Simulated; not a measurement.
Level of theory: DFT PBE, scalar-relativistic, plane waves, PAW. All cells share a 420 eV cutoff and Γ-centred k meshes spaced at most about 0.3 Å⁻¹ (about 0.25 or finer for metals, 2π included). No spin polarisation.

These are static total energies at zero pressure.

Two forms of LaSi₂Ir₂ were relaxed alike.

A.

```
La Si Ir
1.0
    -2.13124    2.13124    5.04992
     2.13124   -2.13124    5.04992
     2.13124    2.13124   -5.04992
La Si Ir
1 2 2
Cartesian
  0.0000 0.0000 0.0000
  0.0000 2.1312 2.5250
  2.1312 0.0000 2.5250
  0.0000 0.0000 6.4043
  0.0000 0.0000 3.6955
```

B.

```
La Si Ir
1.0
    -2.07013    2.07013    5.18795
     2.07013   -2.07013    5.18795
     2.07013    2.07013   -5.18795
La Si Ir
1 2 2
Direct
  0.00000 0.00000 0.00000
  0.62764 0.62764 0.00000
  0.37236 0.37236 0.00000
  0.25000 0.75000 0.50000
  0.75000 0.25000 0.50000
```

Problem. Which is lower in energy, and by how much?

Solution. B is lower, by 153 meV/atom. A has space group I4/mmm (No. 139), 18.4 Å³/atom and no gap on its mesh; B has the ThCr2Si2 type, space group I4/mmm (No. 139), 17.8 Å³/atom and no gap. Counting Si atoms around Ir and La (those within 1.25 times the shortest such distance or 1.15 times the sum of covalent radii; a plus sign parts nearer from farther groups), A has La 8, Ir 4 and B has La 8+2, Ir 4. The denser one is the lower, and pressure would at first widen the difference. In A, La is surrounded by 8 Si at 3.30 Å, 8 Ir at 3.30 Å and 2 Ir at 3.70 Å; Si is surrounded by 4 Ir at 2.43 Å, 4 Si at 3.01 Å and 4 La at 3.30 Å; around Ir lie 4 Si at 2.43 Å, 1 Ir at 2.71 Å, 4 La at 3.30 Å and 1 La at 3.70 Å. In B, around La lie 8 Si at 3.21 Å, 8 Ir at 3.32 Å and 2 Si at 3.86 Å; Si is surrounded by 4 Ir at 2.43 Å, 1 Si at 2.65 Å and 4 La at 3.21 Å; Ir has 4 Si at 2.43 Å, 4 Ir at 2.93 Å and 4 La at 3.32 Å. Origin: A, invented; B, reached from a cell as deposited in COD, among other starts.

These runs have no spin–orbit coupling, which can matter for Ir. Cells relaxed within their symmetry can be saddle points.
